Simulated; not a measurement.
Runs of the program on ZrB. It takes space group Fm-3m (No. 225, cubic). Conventional cell: a = 4.650 Å, b = 4.650 Å, c = 4.650 Å, α = 90.00°, β = 90.00°, γ = 90.00°. Zr (site symmetry m-3m) is surrounded by 6 B at 2.33 Å. Around B (site symmetry m-3m) lie 6 Zr at 2.33 Å.

```csv
task,level,potentials or basis,spin,U,cell,k mesh,cutoff (eV),smearing,double counting,hubbard projectors,other keys,gap on the mesh (eV),pressure (GPa)
single point,r2SCAN+rVV10,PseudoDojo stringent (PBE files),off,-,as given,10 × 10 × 10,1034,fermi-dirac 0.025 eV,-,-,scf.occupations.method = fermi_dirac; scf.occupations.width = 0.025,none,-
projected density of states,revPBE+D3(BJ)-ATM+U,built-in PAW,"SOC, no magnetisation",Zr d U = 8 eV,as given,10 × 10 × 10,420,cold 0.1 eV,fll,ortho-atomic (the default),-,none,44.2
atomic charges,PBE,built-in PAW,off,-,volume scaled by 0.88,10 × 10 × 10,420,fermi-dirac 0.01 eV,-,-,-,none,78.5
relaxation of the atoms,LDA,JTH PAW LDA,off,-,"atoms relaxed from: atoms moved at random, drawn with an rms of 0.15 Å",10 × 10 × 10,990,methfessel-paxton 0.01 eV,-,-,-,-,24.9
density of states,HSE06,built-in PAW,off,-,volume scaled by 0.88,7 × 7 × 7,420,methfessel-paxton 0.1 eV,-,-,-,none,(a)
```

Question: Fill in the values left out.

Answer: (a) 78.9.

Caveats: pairwise dispersion overbinds metals, which lowers pressure and volume (some runs); the PAW data sets come from PBE, with cores solved anew for the run's functional, which leaves a small shift of forces and pressure (some runs); the thresholds are loose for stress (some runs); the meta-GGA runs on potentials made for a GGA (some runs); the rVV10 pressure on norm-conserving files is uncertain (some runs); the potentials were made for another functional, which shifts forces and pressure (some runs); the pressure on the cell as given is tens of GPa (some runs).

A k mesh can miss the band edges, and rows without SOC leave out spin-orbit coupling on Zr.

A gap of «none» marks a metal or a gap under the smearing width.

Timing: 5 timed runs behind this (inputs of 2 atoms) needed 6.2 to 73 s of wall time each (median 16 s), on one thread of Intel Xeon Platinum 8375C (Ice Lake). Among them: LDA relaxation, 73 s. Launch command: `dft run input.yaml --threads 1 --pin off --max-ram 2560MiB --backend cpu --events-out ev --progress --plain --runs-dir out`. The hosts were shared, and the program was a development build.
